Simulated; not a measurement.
# ZrSe3: relaxing the atoms and phonons

The task, for ZrSe3: 2 runs in a chain (relaxing the atoms and phonons).

Program: an electronic-structure code. Level of theory: DFT LDA, scalar-relativistic, plane waves, PAW. These are calculated values, not measurements.

### 1 The system as given

Symmetry: P2_1/m, No. 11, monoclinic system. Conventional cell: a = 5.410 Å, b = 3.770 Å, c = 9.450 Å, α = 90.00°, β = 97.50°, γ = 90.00°. Zr (site symmetry m) is surrounded by 8 Se at 2.72 to 2.89 Å. Around Se (site symmetry m) lie 1 Se at 2.35 Å and 2 Zr at 2.74 Å. Se (site symmetry m) has 1 Se at 2.35 Å and 2 Zr at 2.73 Å in its first shell of neighbours. Se (site symmetry m) has 4 Zr at 2.72 to 2.89 Å in its first shell of neighbours.

Coordinates:

```cif
data_structure
_symmetry_space_group_name_H-M 'P2_1/m'
_symmetry_Int_Tables_number 11
_cell_length_a 5.4100
_cell_length_b 3.7700
_cell_length_c 9.4500
_cell_angle_alpha 90.000
_cell_angle_beta 97.500
_cell_angle_gamma 90.000
_cell_volume 191.09
loop_
_atom_site_label
_atom_site_type_symbol
_atom_site_symmetry_multiplicity
_atom_site_Wyckoff_symbol
_atom_site_fract_x
_atom_site_fract_y
_atom_site_fract_z
_atom_site_occupancy
Zr1 Zr 2 e 0.71500 0.25000 0.34300 1
Se1 Se 2 e 0.88800 0.75000 0.16900 1
Se2 Se 2 e 0.45500 0.75000 0.17500 1
Se3 Se 2 e 0.76400 0.75000 0.55300 1
```

The structure rests on an entry of the Crystallography Open Database; cell or positions may have been set otherwise for this series.

### 2 Relaxing the atoms: ZrSe3, no spin

input.yaml

```yaml
crystal:
  lattice:
    - [5.41, 0.0, 0.0]
    - [0.0, 3.77, 0.0]
    - [-1.2334725165, 0.0, 9.36915394]
  atoms:
    - { symbol: Zr, position: [0.715, 0.25, 0.343] }
    - { symbol: Zr, position: [0.285, 0.75, 0.657] }
    - { symbol: Se, position: [0.888, 0.75, 0.169] }
    - { symbol: Se, position: [0.112, 0.25, 0.831] }
    - { symbol: Se, position: [0.455, 0.75, 0.175] }
    - { symbol: Se, position: [0.545, 0.25, 0.825] }
    - { symbol: Se, position: [0.764, 0.75, 0.553] }
    - { symbol: Se, position: [0.236, 0.25, 0.447] }
scf:
  occupations: { method: fixed }
output:
  forces: true
  stress: true
  eigenvalues: true
  write_density: true
  write_potential: true
  elf: true
  volumetric_format: npy
kpoints:
  mp_grid: { grid: [5, 7, 3] }
hamiltonian:
  xc: lda
relax:
  f_tol: 0.003
  max_steps: 60
```

The run is started by

```
$ dft run input.yaml --threads 8 --pin off --max-ram 32768MiB --backend cpu --events-out ev --progress --plain --runs-dir out
```

Standard output:

```text
Warning: output.stress: scf.convergence.dr2_threshold = 9e-9 eV (the default of a walk held to its f_tol) is looser than the 8e-10 eV advised for a printed stress (1e-10 eV for each atom of the cell: 8). What an SCF threshold leaves in a stress goes as its square root, and in the free energy as the threshold itself, and one threshold admits the most on a small cell: of the crystals measured, under no hybrid functional and no lock of the moments, on runs that ended without the residual-converged pass, on stresses that held no estimate of that error, the worst erred by over 100 MPa in a component at 1e-7 eV an atom and by under 5 at 1e-10. Every solve of this run answers to scf.convergence.dr2_threshold, and the tensor of one is reported: a single SCF on the reported geometry and on this run's grids (its basis.xc_grid and basis.ecutrho_ratio typed), with scf.convergence.dr2_threshold at 8e-10 eV or tighter, prints it and tightens no other solve. Else set scf.convergence.dr2_threshold to 8e-10 eV or tighter. The threshold is an SCF's pass mark: one that does not reach it within its budget of iterations ends unconverged, or closes short of it on a stop that the run arms, and scf.convergence.dr2_threshold's page says what that costs each kind of run
Warning: RAYON_NUM_THREADS=8 ignored (pool sized by the plan → 8); use --threads N
Engine: dft, x86_64-unknown-linux-gnu
Pseudopotentials: kind: paw
Pseudopotential: Zr, paw, valence charge 12, recommended cutoff 420 eV (normal), Zr.paw
Pseudopotential: Se, paw, valence charge 16, recommended cutoff 420 eV (normal), Se.paw
Functional definition: SPW92
  exchange = slater_x
  correlation = pw_c
Crystal: 8 atoms, lattice volume = 191.090 Å³
Basis set: ecut = 420 eV, 3705 PW (Γ)
Bands: 72, of which v1, the nominal top of the filled ones, is band 60 counted from 1 (59 counted from 0)
Symmetry: 4 space group operations
Space group: P21/m (ITA 11), of the structure as read, at distance tolerance 5.8e-5 Å
k-points: 32 of 105
Non-local potential: Zr, projectors of the file, l = 0: 3, l = 1: 2, l = 2: 2, l = 3: 2
Non-local potential: Se, projectors of the file, l = 0: 2, l = 1: 2, l = 2: 3, l = 3: 1
PAW form: soft (Blöchl's): semilocal exchange-correlation on the pseudo side does not see the compensation charge
PAW frozen core: Zr, regenerated for the run's functional, and the local potential with it (the file was generated under x = pbe(κ = 0.804, μ = 0.2195149727645171), c = pbe(β = 0.06672455060314922))
PAW frozen core: Se, regenerated for the run's functional, and the local potential with it (the file was generated under x = pbe(κ = 0.804, μ = 0.2195149727645171), c = pbe(β = 0.06672455060314922))
PAW one-centre angular grid: Zr, 590 points (default); XC on 64 Gauss nodes
PAW one-centre angular grid: Se, 590 points (default); XC on 64 Gauss nodes
Initial density: superposition of atomic densities (neutral atoms: chi_scale 0, normalization atom), corrected by the library's trained network
Initial wavefunctions: pseudopotential atomic-orbital guess
Functional: x = slater, c = lda
SCF iter   1: F=—  HF=-40463.186357 eV  |F-HF|=—  |Δ(HF+E_count)|=         —  Δρ=5.72e-3  dr2=8.62e-2  ethr=1.77e-3  ⟨swp⟩=4.3  Hψ=8052  notcnv=0  defer=232
preconditioner: auto → Resta (q_TF=auto, 2.525 Å⁻¹)  ε∞=5.4  [insulator: Δε(μ)=0.583 eV  Ē_g=8.512 eV  n_scr=56 (ndim 8)  ℏωp=17.8 eV  f_vac=0.064  ε∞_Penn≈5.4]
SCF iter   2: F=—  HF=-40463.175404 eV  |F-HF|=—  |Δ(HF+E_count)|=   1.10e-2  Δρ=3.14e-3  dr2=9.23e-3  ethr=7.18e-5  ⟨swp⟩=2.0  Hψ=2746  notcnv=0  defer=318
SCF iter   3: F=—  HF=-40463.174884 eV  |F-HF|=—  |Δ(HF+E_count)|=   5.21e-4  Δρ=1.19e-3  dr2=2.02e-3  ethr=7.70e-6  ⟨swp⟩=2.0  Hψ=2720  notcnv=0  defer=320
SCF iter   4: F=—  HF=-40463.174799 eV  |F-HF|=—  |Δ(HF+E_count)|=   8.46e-5  Δρ=2.16e-4  dr2=1.13e-4  ethr=1.68e-6  ⟨swp⟩=2.6  Hψ=3972  notcnv=0  defer=320
SCF iter   5: F=—  HF=-40463.174792 eV  |F-HF|=—  |Δ(HF+E_count)|=   7.18e-6  Δρ=6.17e-5  dr2=1.30e-5  ethr=9.42e-8  ⟨swp⟩=2.7  Hψ=3956  notcnv=0  defer=158
SCF iter   6: F=—  HF=-40463.174792 eV  |F-HF|=—  |Δ(HF+E_count)|=   4.15e-7  Δρ=2.07e-5  dr2=1.43e-6  ethr=1.09e-8  ⟨swp⟩=2.0  Hψ=3468  notcnv=0  defer=158
SCF iter   7: F=-40463.174791 eV  HF=-40463.174792 eV  |F-HF|=9.88e-8  |Δ(HF+E_count)|=   8.04e-8  Δρ=8.08e-6  dr2=1.96e-7  ethr=1.87e-10  ⟨swp⟩=14.1  Hψ=20385  notcnv=0
SCF 1 converged in 7 iterations: F = -40463.174791 eV  dr2 = 1.96e-7
relax step   1: F+E_penalty+E_count = -40463.17479142 eV  Δ(F+E_penalty+E_count) = +0.000e0 eV  max|allowed force component| = 1.291e-1 eV/Å  Δτ_max = 0.0000 Å  (7 SCF iters, dr2 threshold 2.25e-7 eV, accepted)
Initial density: handed on by an earlier stage of this run
Initial wavefunctions: those handed on with the density
iter 1 solved again at ethr=3.56e-4 eV; its pass at ethr=3.10e-3 eV (dr2=4.28e-1 eV) is discarded
SCF iter   1: F=—  HF=-40463.143041 eV  |F-HF|=—  |Δ(HF+E_count)|=         —  Δρ=1.52e-2  dr2=4.29e-1  ethr=3.56e-4  ⟨swp⟩=1.0  Hψ=7497  notcnv=0  defer=254
preconditioner: auto → Resta (q_TF=auto, 2.525 Å⁻¹)  ε∞=5.2  [insulator: Δε(μ)=0.657 eV  Ē_g=8.648 eV  n_scr=56 (ndim 8)  ℏωp=17.8 eV  f_vac=0.119  ε∞_Penn≈5.2]
SCF iter   2: F=—  HF=-40463.027119 eV  |F-HF|=—  |Δ(HF+E_count)|=   1.16e-1  Δρ=7.11e-3  dr2=8.42e-2  ethr=3.56e-4  ⟨swp⟩=2.0  Hψ=2703  notcnv=0  defer=306
SCF iter   3: F=—  HF=-40463.002191 eV  |F-HF|=—  |Δ(HF+E_count)|=   2.49e-2  Δρ=1.72e-3  dr2=1.01e-2  ethr=7.01e-5  ⟨swp⟩=2.9  Hψ=4360  notcnv=0  defer=311
SCF iter   4: F=—  HF=-40463.001185 eV  |F-HF|=—  |Δ(HF+E_count)|=   1.01e-3  Δρ=7.11e-4  dr2=1.22e-3  ethr=8.43e-6  ⟨swp⟩=2.0  Hψ=3055  notcnv=0  defer=320
SCF iter   5: F=—  HF=-40463.001099 eV  |F-HF|=—  |Δ(HF+E_count)|=   8.64e-5  Δρ=1.50e-4  dr2=1.04e-4  ethr=1.02e-6  ⟨swp⟩=2.0  Hψ=2985  notcnv=0  defer=318
SCF iter   6: F=—  HF=-40463.001068 eV  |F-HF|=—  |Δ(HF+E_count)|=   3.06e-5  Δρ=6.91e-5  dr2=1.95e-5  ethr=8.71e-8  ⟨swp⟩=2.0  Hψ=4160  notcnv=0  defer=157
SCF iter   7: F=—  HF=-40463.001069 eV  |F-HF|=—  |Δ(HF+E_count)|=   2.76e-7  Δρ=2.19e-5  dr2=1.73e-6  ethr=1.62e-8  ⟨swp⟩=2.0  Hψ=3363  notcnv=0  defer=157
SCF iter   8: F=-40463.001068 eV  HF=-40463.001069 eV  |F-HF|=6.99e-8  |Δ(HF+E_count)|=   1.19e-7  Δρ=7.77e-6  dr2=2.07e-7  ethr=8.69e-10  ⟨swp⟩=14.7  Hψ=20949  notcnv=0
SCF 2 converged in 8 iterations: F = -40463.001068 eV  dr2 = 2.07e-7
relax step   2: F+E_penalty+E_count = -40463.00106846 eV  Δ(F+E_penalty+E_count) = +1.737e-1 eV  max|allowed force component| = 4.250e-1 eV/Å  Δτ_max = 0.1948 Å  (8 SCF iters, dr2 threshold 1.04e-6 eV, rejected (line search))
SCF iter   1: F=—  HF=-40463.274672 eV  |F-HF|=—  |Δ(HF+E_count)|=         —  Δρ=1.21e-2  dr2=2.56e-1  ethr=2.21e-3  ⟨swp⟩=3.0  Hψ=4889  notcnv=0  defer=298
preconditioner: auto → Resta (q_TF=auto, 2.525 Å⁻¹)  ε∞=5.3  [insulator: Δε(μ)=0.448 eV  Ē_g=8.592 eV  n_scr=56 (ndim 8)  ℏωp=17.8 eV  f_vac=0.068  ε∞_Penn≈5.3]
SCF iter   2: F=—  HF=-40463.204453 eV  |F-HF|=—  |Δ(HF+E_count)|=   7.02e-2  Δρ=5.68e-3  dr2=5.41e-2  ethr=2.13e-4  ⟨swp⟩=2.2  Hψ=2927  notcnv=0  defer=319
SCF iter   3: F=—  HF=-40463.188506 eV  |F-HF|=—  |Δ(HF+E_count)|=   1.59e-2  Δρ=1.10e-3  dr2=3.56e-3  ethr=4.51e-5  ⟨swp⟩=2.3  Hψ=3890  notcnv=0  defer=318
SCF iter   4: F=—  HF=-40463.188304 eV  |F-HF|=—  |Δ(HF+E_count)|=   2.02e-4  Δρ=4.77e-4  dr2=6.86e-4  ethr=2.96e-6  ⟨swp⟩=2.8  Hψ=4063  notcnv=0  defer=320
SCF iter   5: F=—  HF=-40463.188222 eV  |F-HF|=—  |Δ(HF+E_count)|=   8.17e-5  Δρ=1.47e-4  dr2=8.21e-5  ethr=5.71e-7  ⟨swp⟩=2.3  Hψ=3113  notcnv=0  defer=182
SCF iter   6: F=—  HF=-40463.188200 eV  |F-HF|=—  |Δ(HF+E_count)|=   2.24e-5  Δρ=5.20e-5  dr2=1.28e-5  ethr=6.84e-8  ⟨swp⟩=2.0  Hψ=3833  notcnv=0  defer=161
SCF iter   7: F=—  HF=-40463.188199 eV  |F-HF|=—  |Δ(HF+E_count)|=   1.36e-6  Δρ=1.66e-5  dr2=8.33e-7  ethr=1.06e-8  ⟨swp⟩=2.0  Hψ=3364  notcnv=0  defer=161
SCF iter   8: F=-40463.188199 eV  HF=-40463.188199 eV  |F-HF|=4.11e-9  |Δ(HF+E_count)|=   1.60e-7  Δρ=5.95e-6  dr2=8.11e-8  ethr=8.33e-11  ⟨swp⟩=11.3  Hψ=17678  notcnv=0
SCF 3 converged in 8 iterations: F = -40463.188199 eV  dr2 = 8.11e-8
relax step   3: F+E_penalty+E_count = -40463.18819852 eV  Δ(F+E_penalty+E_count) = -1.341e-2 eV  max|allowed force component| = 7.029e-2 eV/Å  Δτ_max = 0.0446 Å  (8 SCF iters, dr2 threshold 1.00e-7 eV, accepted)
[... 8 lines left out ...]
relax step   4: F+E_penalty+E_count = -40463.18772708 eV  Δ(F+E_penalty+E_count) = +4.714e-4 eV  max|allowed force component| = 1.144e-1 eV/Å  Δτ_max = 0.0122 Å  (6 SCF iters, dr2 threshold 3.09e-7 eV, rejected (line search))
[... 7 lines left out ...]
relax step   5: F+E_penalty+E_count = -40463.18897985 eV  Δ(F+E_penalty+E_count) = -7.813e-4 eV  max|allowed force component| = 1.802e-2 eV/Å  Δτ_max = 0.0059 Å  (5 SCF iters, dr2 threshold 1.00e-7 eV, accepted)
[... 8 lines left out ...]
relax step   6: F+E_penalty+E_count = -40463.18921070 eV  Δ(F+E_penalty+E_count) = -2.309e-4 eV  max|allowed force component| = 6.261e-3 eV/Å  Δτ_max = 0.0091 Å  (6 SCF iters, accepted)
SCF iter   1: F=—  HF=-40463.189302 eV  |F-HF|=—  |Δ(HF+E_count)|=         —  Δρ=3.53e-4  dr2=1.25e-4  ethr=1.43e-6  ⟨swp⟩=3.0  Hψ=3742  notcnv=0  defer=320
preconditioner: auto → Resta (q_TF=auto, 2.525 Å⁻¹)  ε∞=5.3  [insulator: Δε(μ)=0.506 eV  Ē_g=8.560 eV  n_scr=56 (ndim 8)  ℏωp=17.8 eV  f_vac=0.070  ε∞_Penn≈5.3]
SCF iter   2: F=—  HF=-40463.189276 eV  |F-HF|=—  |Δ(HF+E_count)|=   2.62e-5  Δρ=1.91e-4  dr2=3.80e-5  ethr=1.04e-7  ⟨swp⟩=1.0  Hψ=2656  notcnv=0  defer=286
SCF iter   3: F=—  HF=-40463.189267 eV  |F-HF|=—  |Δ(HF+E_count)|=   8.87e-6  Δρ=2.02e-5  dr2=8.00e-7  ethr=3.17e-8  ⟨swp⟩=2.1  Hψ=2906  notcnv=0  defer=159
SCF iter   4: F=—  HF=-40463.189266 eV  |F-HF|=—  |Δ(HF+E_count)|=   6.67e-7  Δρ=8.35e-6  dr2=4.12e-7  ethr=6.67e-10  ⟨swp⟩=2.0  Hψ=4000  notcnv=0  defer=159
SCF iter   5: F=—  HF=-40463.189266 eV  |F-HF|=—  |Δ(HF+E_count)|=   7.45e-8  Δρ=2.16e-6  dr2=1.19e-8  ethr=3.43e-10  ⟨swp⟩=2.0  Hψ=3488  notcnv=0  defer=159
SCF iter   6: F=-40463.189266 eV  HF=-40463.189266 eV  |F-HF|=1.60e-9  |Δ(HF+E_count)|=   3.44e-9  Δρ=7.75e-7  dr2=1.89e-9  ethr=7.50e-12  ⟨swp⟩=10.9  Hψ=14609  notcnv=0
SCF 7 converged in 6 iterations: F = -40463.189266 eV  dr2 = 1.89e-9
relax step   7: F+E_penalty+E_count = -40463.18926630 eV  Δ(F+E_penalty+E_count) = -5.560e-5 eV  max|allowed force component| = 1.241e-3 eV/Å  Δτ_max = 0.0065 Å  (6 SCF iters, accepted)
SCF converged after 6 iterations
Free energy (F): -40463.189266 eV
Harris-Foulkes:  -40463.189266 eV  (|F-HF|=1.60e-9)
Internal energy: -40463.189266 eV  (E = F + TS)
E sigma→0 (E₀):  -40463.189266 eV
Fermi energy:    9.205975 eV
--- Per-component energies (eV) ---
  E_band       = -2509.928180
  E_kinetic    = 1384.298257
  E_local      = -16706.805863  (includes V_loc(G=0)·N_el)
  E_nonlocal   = -3367.984328
  E_hartree    = 8021.443341
  E_xc         = -945.909765
  E_vxc        = -976.550917  (∫ρ·V_xc dr)
  E_paw        = -16659.571973  (= ΣΔE_a)
  E_vpaw       = 1114.233024  (= ΣTr[D̂ρ^β])
  E_aug_tail   = -0.003629  (compensation charges beyond the density's cutoff)
  E_ewald      = -12202.700282
  E_core_change = 14.044975  (= ΣΔE_core)
  E_smearing   = -0.000000  (= −TS)
  E_closure    = 0.000000  (closes the sum)
  Σ components = -40463.189266   (vs F -40463.189266, Δ=0.00e0)
--- Forces (eV/Å), atoms counted from 1 ---
  atom   1  Zr    -0.00050897    -0.00000000     0.00041593
  atom   2  Zr     0.00050897     0.00000000    -0.00041593
  atom   3  Se    -0.00062765    -0.00000000     0.00112641
  atom   4  Se     0.00062765     0.00000000    -0.00112641
  atom   5  Se    -0.00046119     0.00000000    -0.00124104
  atom   6  Se     0.00046119    -0.00000000     0.00124104
  atom   7  Se     0.00002889     0.00000000     0.00009733
  atom   8  Se    -0.00002889    -0.00000000    -0.00009733
  max |Σ_I F_I| component: 2.30e-19 eV/Å
--- Stress (GPa, compression-positive) ---
       -2.913251      -0.000000       0.020985
       -0.000000      -3.027073      -0.000000
        0.020985      -0.000000      -1.018067
  P = ⅓ Tr σ = -2.3195 GPa (-23.195 kbar)
--- Band table (eV; the first three rows and the last of 32) ---
  k-point 0: bands = ["-39.7052", "-39.7046", "-38.8019", "-38.8018", "-38.7163", "-38.7163", "-38.7065", "-38.7065", "-38.6995", "-38.6995", "-38.6782", "-38.6782", "-38.6680", "-38.6679", "-38.5045", "-38.5043", "-38.5010", "-38.5010", "-38.4943", "-38.4943", "-38.4910", "-38.4910", "-37.8373", "-37.8358", "-37.8330", "-37.8328", "-37.8242", "-37.8219", "-37.8213", "-37.8212", "-37.8149", "-37.8145", "-17.8880", "-17.8590", "-17.7876", "-17.7807", "-17.7175", "-17.6989", "-5.6773", "-5.3734", "-3.6910", "-2.7245", "-1.9239", "-1.9015", "3.2105", "3.5728", "4.5489", "4.7406", "4.9627", "6.0698", "6.1850", "6.7580", "7.1830", "8.1567", "8.3893", "8.4107", "8.5134", "8.5487", "9.0860", "9.2060", "9.9476", "10.3049", "11.8414", "12.0547", "12.2916", "12.3268", "12.6714", "12.6853", "12.8050", "13.5069", "13.5194", "13.8944"]
  k-point 1: bands = ["-39.7052", "-39.7046", "-38.8019", "-38.8018", "-38.7163", "-38.7163", "-38.7065", "-38.7065", "-38.6995", "-38.6995", "-38.6782", "-38.6782", "-38.6680", "-38.6679", "-38.5045", "-38.5043", "-38.5010", "-38.5010", "-38.4943", "-38.4943", "-38.4910", "-38.4910", "-37.8373", "-37.8358", "-37.8330", "-37.8328", "-37.8242", "-37.8219", "-37.8213", "-37.8212", "-37.8149", "-37.8145", "-17.8879", "-17.8591", "-17.7876", "-17.7807", "-17.7175", "-17.6989", "-5.6116", "-5.4566", "-3.6661", "-2.7246", "-1.9250", "-1.9004", "3.2549", "3.5564", "4.0262", "4.7455", "5.7180", "6.0474", "6.1929", "6.8145", "7.2300", "7.9778", "8.1756", "8.3972", "8.5043", "8.5183", "9.0608", "9.1436", "9.7806", "10.4504", "11.8411", "12.0329", "12.3081", "12.3404", "12.5839", "12.7110", "12.7851", "13.7599", "13.8306", "13.9328"]
  k-point 2: bands = ["-39.7042", "-39.7037", "-38.8019", "-38.8019", "-38.7163", "-38.7163", "-38.7064", "-38.7064", "-38.6997", "-38.6997", "-38.6782", "-38.6782", "-38.6680", "-38.6679", "-38.5042", "-38.5041", "-38.5009", "-38.5009", "-38.4942", "-38.4941", "-38.4909", "-38.4909", "-37.8373", "-37.8359", "-37.8330", "-37.8328", "-37.8241", "-37.8220", "-37.8211", "-37.8210", "-37.8147", "-37.8144", "-17.8796", "-17.8562", "-17.8154", "-17.8121", "-17.7132", "-17.6963", "-5.5843", "-5.3257", "-3.6438", "-2.7160", "-1.8870", "-1.8666", "3.3261", "3.5328", "4.6469", "4.8602", "4.9632", "5.8451", "6.1245", "6.6380", "6.7171", "7.8652", "8.1096", "8.2405", "8.2657", "8.4208", "8.4868", "8.7578", "10.4013", "10.7950", "11.9991", "12.1556", "12.1657", "12.3330", "12.4136", "12.5224", "13.0568", "13.3393", "14.0332", "14.0677"]
  k-point 31: bands = ["-39.7001", "-39.7001", "-38.7975", "-38.7975", "-38.7202", "-38.7202", "-38.7048", "-38.7048", "-38.6993", "-38.6993", "-38.6793", "-38.6793", "-38.6695", "-38.6695", "-38.5031", "-38.5031", "-38.5005", "-38.5005", "-38.4936", "-38.4936", "-38.4906", "-38.4906", "-37.8373", "-37.8372", "-37.8328", "-37.8327", "-37.8232", "-37.8230", "-37.8204", "-37.8204", "-37.8142", "-37.8141", "-17.9388", "-17.9381", "-17.8391", "-17.8367", "-17.6953", "-17.6940", "-4.9305", "-4.8975", "-3.0091", "-2.9049", "-2.5481", "-2.5255", "4.1661", "4.3300", "5.2026", "5.2100", "5.7812", "5.8420", "5.9863", "6.0785", "6.2344", "6.3827", "7.1939", "7.2764", "7.4552", "7.6630", "7.9027", "7.9846", "9.9808", "10.1405", "11.5595", "11.7942", "11.8478", "11.9010", "12.3982", "12.6706", "13.2872", "13.3285", "13.9189", "14.0643"]
--- Relaxed structure (7 steps of the walk, 5 accepted, 0 SCFs on fresh bases) ---
  F+E_penalty+E_count = -40463.18926630 eV   max|allowed force component| = 1.241e-3 eV/Å
  atoms:
    - { symbol: Zr, position: [0.7148833576939444, 0.25, 0.34520446425161483] }
    - { symbol: Zr, position: [0.28511664230605555, 0.7500000000000001, 0.6547955357483854] }
    - { symbol: Se, position: [0.8929701442872408, 0.7500000000000001, 0.1753954763123042] }
    - { symbol: Se, position: [0.10702985571275898, 0.25, 0.8246045236876958] }
    - { symbol: Se, position: [0.4567284045421502, 0.7500000000000001, 0.17787071349094924] }
    - { symbol: Se, position: [0.5432715954578501, 0.25, 0.8221292865090509] }
    - { symbol: Se, position: [0.7627020760745136, 0.7500000000000001, 0.5548392019142967] }
    - { symbol: Se, position: [0.23729792392548624, 0.25, 0.4451607980857034] }
```

It took 32 s on 8 threads of Intel Xeon Platinum 8259CL at 2.50GHz (Skylake/Cascade Lake), shared host; peak memory 1.1 GiB.

Step by step:

```csv
step,E - E(step 1) (eV/cell),largest force component (eV/Å)
1,0.0000,0.1291
2,0.1737,0.4250
3,-0.0134,0.0703
4,-0.0129,0.1144
5,-0.0142,0.0180
6,-0.0144,0.0063
7,-0.0145,0.0012
```

Step 1 is the start. Steps 2, 4 were tried and not accepted.

Density in a lattice plane of the grid's cell (edges 5.41 and 9.45 Å, at 0.250 of the third edge), which holds Zr and Se.

Ten even steps from ' ' (0.01 e/Å³) to '@' (32.76 e/Å³):
```
                            
                            
  ++**        --**..        
  **++        ++**          
                            
                            
                            
                            
                            
      ....                  
    ..@@**                  
      ::..          ..      
                  ..  ..    
                  ....      
                            
                            
                            
                            
                            
                            
```
Columns run along the first of these edges and rows up along the second, over one cell in 14 and 20 even steps from the bottom left corner. Atoms in the plane (fractional): Zr at (0.71, 0.35), Se at (0.11, 0.82), Se at (0.54, 0.82), Se at (0.24, 0.45).

ELF in the same plane.

Ten even steps from ' ' (0.01) to '@' (0.88):
```
%%@@@@%%==::==##@@@@##::  --
@@@@@@%%**++##@@@@@@@@==..##
%%==--**######====%%%%==::%%
##----********----####::::##
%%@@%%##==++%%%%%%%%++..::**
##%%##++::==##%%##++..    ==
::--::....::::--::          
  ..::++++==::              
..==##%%%%##++..    ......  
--##%%####%%##--..  ....  ..
##%%##..::%%%%++....----....
##@@%%++##@@@@::==%%%%@@**..
==%%@@@@@@%%++..%%##  ##%%..
..--++**++--..  **%%##@@==  
                ..++**--..  
            ....        ....
            ....        ..  
                            
                            
..==++--..    ..----..      
```
Columns run along the first of these edges and rows up along the second, over one cell in 14 and 20 even steps from the bottom left corner. Atoms in the plane (fractional): Zr at (0.71, 0.35), Se at (0.11, 0.82), Se at (0.54, 0.82), Se at (0.24, 0.45).

Both are smooth fields of the valence electrons: close to the nuclei they are not physical.

Outside the cores ELF peaks at 0.88 beside Se, off the lines to its neighbours, 0.9 Å from Se; 0.85 on the Se–Zr line, 0.9 Å from Se; 0.84 in the shell around Se, 0.8 Å from Se.

[end of part 1 of 2]
